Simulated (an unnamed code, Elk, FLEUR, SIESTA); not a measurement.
## LaSb: 4 runs at one level of theory

```
La Sb
1.0
     0.00000    3.24500    3.24500
     3.24500    0.00000    3.24500
     3.24500    3.24500    0.00000
La Sb
1 1
Direct
  0.00000 0.00000 0.00000
  0.50000 0.50000 0.50000
```

Alike in all runs: task equation of state; functional LDA; k mesh 7 × 7 × 7; occupations fermi-dirac, width 0.05 eV; no spin polarisation; no spin-orbit coupling. LDA stands for any of its common fits.

```tsv
program and potentials	plane-wave cutoff (eV)	notes	equilibrium volume (Å³/atom)	bulk modulus (GPa)
SIESTA, files PseudoDojo sr-lda-0.4.1-standard, PseudoDojo sr-pbe-0.4.1-standard, DZP (energy shift 0.003 Ry; two zetas on semicore shells)	-	atomic basis; potentials made for PBE	33.25	59.8
Elk, all-electron APW+lo, large basis	-	-	32.82	61.5
unnamed code, all-electron LAPW, scalar-relativistic	-	-	32.82	61.5
FLEUR, all-electron, FLAPW	-	-	?	?
```

Q: Estimate from the other rows what the run with FLEUR, all-electron, FLAPW gave.

A: Equilibrium volume 32.80 Å³/atom; bulk modulus 61.5 GPa. The other rows, which needn't bracket it: equilibrium volume 32.82 to 33.25; bulk modulus 59.8 to 61.5.

Wall times with 2 atoms in the input, where recorded: LDA equation of state in the unnamed code, 64 s on 2 threads of AMD EPYC 7571. The hosts were shared, and the unnamed code was a development build.
